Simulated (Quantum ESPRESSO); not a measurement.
**TiMo under changes of volume**

One of the cells (15.989 Å³/atom); the others are scaled copies at fixed shape and fractional positions:

```
Mo Ti
1.0
     1.59357   -2.36042    0.00000
     1.59357    2.36042    0.00000
     0.00000    0.00000    4.25072
Mo Ti
1 1
Direct
  0.00000 0.00000 0.00000
  0.50000 0.50000 0.50000
```

The cell comes from a database or a generator and needn't be the stable form of this composition.

| Property | Result |
| --- | --- |
| Program | Quantum ESPRESSO 7.5 |
| Functional | LDA |
| Potentials or basis | GBRV 1.5 LDA |
| Cutoff | 612 eV |
| Density cutoff | 4898 eV |
| k mesh | 10 × 10 × 6 |
| Occupations | fermi-dirac, width 0.05 eV |
| Spin | no spin polarisation |

| volume (Å³/atom) | energy over the lowest point (meV/atom) | pressure (GPa) |
| --- | --- | --- |
| 15.030 | 0.00 | -0.8 |
| 15.350 | 5.35 | -4.8 |
| 15.669 | ? | ? |
| 15.989 | 37.93 | -11.6 |
| 16.309 | 63.76 | -14.5 |
| 16.629 | 95.12 | -17.2 |
| 16.948 | 131.44 | -19.6 |

Q: What does the run at 15.669 Å³/atom give?

A: Energy over the lowest point 18.25 meV/atom; pressure -8.4 GPa.

Worked out: A Birch-Murnaghan fit of order 3 (a polynomial in V^(-2/3)) to the other rows has its minimum at 14.98 Å³/atom, just outside them, with B0 = V·E''(V) = 199 GPa and B' = 3.8 at fixed shape and positions, which overstates the stiffness. It gives 18.22 meV/atom at 15.669 Å³/atom, against the run's 18.25, and -dE/dV = -8.2 GPa, against -8.4.

Energies are extrapolated to zero smearing.

Time and hardware: 7 timed runs behind this (LDA single point; inputs of 2 atoms) took 29 to 35 s of wall time each (median 32 s), on 2 MPI ranks of AMD EPYC 7R43 (Zen 3). Launch command: `OMP_NUM_THREADS=1 mpirun -n 2 pw.x -nk 2 -in pw.in > pw.out`. The hosts were shared with other jobs.
